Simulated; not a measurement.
## NbRh under strains and displacements

These are results of DFT PBE, scalar-relativistic, plane waves, PAW, not measurements.

Settings: cutoff 420 eV, Γ-centred mesh 14×14×12 on the computed 2-atom cell, Gaussian smearing of 0.10 eV; no spin polarisation.

Reference cell:

```yaml
crystal:
  lattice:
    - [2.84200, 0.00000, 0.00000]
    - [0.00000, 2.84200, 0.00000]
    - [0.00000, 0.00000, 3.80900]
  atoms:
    - { symbol: Nb, position: [0.00000, 0.00000, 0.00000] }
    - { symbol: Rh, position: [0.50000, 0.50000, 0.50000] }
```

Each variant moves atoms of this cell by the vectors given, if any (Å), and then applies a symmetric strain (tensor components, Cartesian axes). The reference cell isn't relaxed at this level. Energies are per atom at zero smearing, counted from the lowest variant. Pressure is positive in compression.

1. strain (xx yy zz yz xz xy, %) -6.40 -6.40 2.60 0.00 0.00 0.00
2. strain (xx yy zz yz xz xy, %) -0.22 -0.22 -6.22 0.00 0.00 0.00
3. strain (xx yy zz yz xz xy, %) 3.94 3.94 0.95 0.00 0.00 0.00
4. strain (xx yy zz yz xz xy, %) -5.77 -5.77 0.23 0.00 0.00 0.00
5. strain (xx yy zz yz xz xy, %) -3.87 -3.87 2.13 0.00 0.00 0.00

```json
{"result": "A", "ΔE (meV/atom)": "0.0", "P (GPa)": "-10.46"}
{"result": "B", "ΔE (meV/atom)": "67.4", "P (GPa)": "23.56"}
{"result": "C", "ΔE (meV/atom)": "241.1", "P (GPa)": "44.60"}
{"result": "D", "ΔE (meV/atom)": "231.8", "P (GPa)": "40.78"}
{"result": "E", "ΔE (meV/atom)": "119.2", "P (GPa)": "29.11"}
```

Question: Which variant gave which result?

Answer: A is 3, B is 5, C is 4, D is 1, E is 2. The pressure falls as the cell grows: from the smallest volume to the largest the variants are 4, 1, 2, 5, 3.

Timing: 5 timed runs behind this (PBE single point; inputs of 2 atoms) took 7.3 to 9.4 s of wall time each (median 9 s), on one thread (processor not recorded). The program was a development build.
